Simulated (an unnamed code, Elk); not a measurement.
# ScAg: near-edge spectrum at the Sc L2,3 edge

```xyz
2
Lattice="3.4211 0.0000 0.0000 0.0000 3.4211 0.0000 0.0000 0.0000 3.4211" Properties=species:S:1:pos:R:3 pbc="T T T"
Sc    1.7106    1.7106    1.7106
Ag    0.0000    0.0000    0.0000
```

Atoms are numbered in the order listed.

The conventional cell has a = 3.421 Å, b = 3.421 Å, c = 3.421 Å, α = 90.00°, β = 90.00°, γ = 90.00°. Sc (atom 1) is surrounded by 8 Ag at 2.96 Å. Ag (atom 2) has 8 Sc at 2.96 Å as nearest neighbours.

The cell is the one relaxed in the Materials Project (mp-11237), not relaxed further here; entries there can be hypothetical.

Level of theory: DFT, PBE, all-electron APW+lo, Dirac cores, scalar-relativistic bands with second-variational spin-orbit coupling (Elk 11.2.3 with local patches).

Settings: a Γ-centred 10×10×10 k mesh, Fermi–Dirac smearing of 0.272 eV, R·Kmax = 8 on the mean sphere radius, lmax = 10, no spin polarisation; the unnamed code's LAPW agrees with Elk's plain run of this crystal in finding no gap (where the two part, Elk's levels and gaps are left out); second-variational spin–orbit splittings of p shells run somewhat low.

The Sc 2p shell is put among the bands by a local orbital, and Im ε is summed over dipole transitions between independent particles: no core hole and no many-body shifts, Lorentzian width 0.27 eV, then smoothed by a Gaussian of σ = 0.45 eV. The mean is that of the xx, yy and zz components. Energies count from the threshold (the core level to the lowest empty state), 381 eV on the Kohn–Sham scale; measured edges lie higher. Transitions from the deeper spin–orbit partner start 4.6 eV higher, and overlap the range shown. Heights depend on the basis, and the smearing of the occupations adds weight just under the threshold. Peak positions grow less certain, by 1 to 2 eV, past some 12 eV over an onset, and fine ripples come from the finite k mesh.

Intensity scaled to 100 at the maximum of the mean:

```tsv
E − threshold (eV)	mean
-1.5	4
-0.8	9
-0.2	23
0.5	48
1.2	71
1.8	93
2.5	97
3.2	71
3.8	57
4.5	47
5.1	48
5.8	60
6.5	73
7.1	70
7.8	54
8.5	45
9.1	35
9.8	27
10.5	26
11.1	25
11.8	24
12.4	23
13.1	23
13.8	24
14.4	21
15.1	17
15.8	16
16.4	15
17.1	15
17.8	19
```

Q: List the distinct peaks of the mean spectrum (prominence of 5 units or more within this range), on the full energy grid.

A: 2.2 eV (100), 6.7 eV (74).

Wall time with 2 atoms in the input: unnamed code, 18 s, on one thread (processor not recorded). Time covers all that its run computed. The unnamed code was a development build.
